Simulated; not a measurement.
Crystal: TlBr.

```
Tl Br
1.0
     3.98000    0.00000    0.00000
     0.00000    3.98000    0.00000
     0.00000    0.00000    3.98000
Tl Br
1 1
Cartesian
  0.0000 0.0000 0.0000
  1.9900 1.9900 1.9900
```

| Quantity | Value |
| --- | --- |
| Program | unnamed code |
| Task | relaxation of cell and atoms |
| Functional | revPBE |
| Potentials or basis | all-electron LAPW, scalar-relativistic |
| Basis error allowed | 0.001 eV/atom |
| k mesh | 7 × 7 × 7 |
| Occupations | fermi-dirac, width 0.05 eV |
| Spin | no spin polarisation |

At the start: volume 31.52 Å³/atom.

Task: Where does the relaxation end?

Result: Over 5 steps the energy falls by 32.5 meV/atom and the volume is 35.90 Å³/atom (+13.9 %); space group Pm-3m (No. 221, to 0.05 Å).

The path:
| step | energy change (eV) | largest force (eV/Å) | volume (Å³) |
| --- | --- | --- | --- |
| 1 | 0.0000 | 0.0000 | 63.04 |
| 2 | -0.0494 | 0.0000 | 67.29 |
| 3 | -0.0641 | 0.0000 | 70.85 |
| 4 | -0.0649 | 0.0000 | 71.81 |
| 5 | -0.0649 | 0.0000 | 71.81 |

Final structure:
```
Tl Br
1.0
     4.15646    0.00000    0.00000
     0.00000    4.15646    0.00000
     0.00000    0.00000    4.15646
Tl Br
1 1
Direct
  0.00000 0.00000 0.00000
  0.50000 0.50000 0.50000
```

Time and hardware: the revPBE cell relaxation behind this (2 atoms in its input) took 26 s (wall time) on one thread of Intel Xeon Platinum 8175M (Skylake/Cascade Lake), with a peak memory of 0.33 GiB. Command: `dft run input.yaml --threads 1 --pin off --max-ram 3072MiB --backend cpu --events-out ev --progress --plain --runs-dir out`. The host was shared, and the program was a development build.
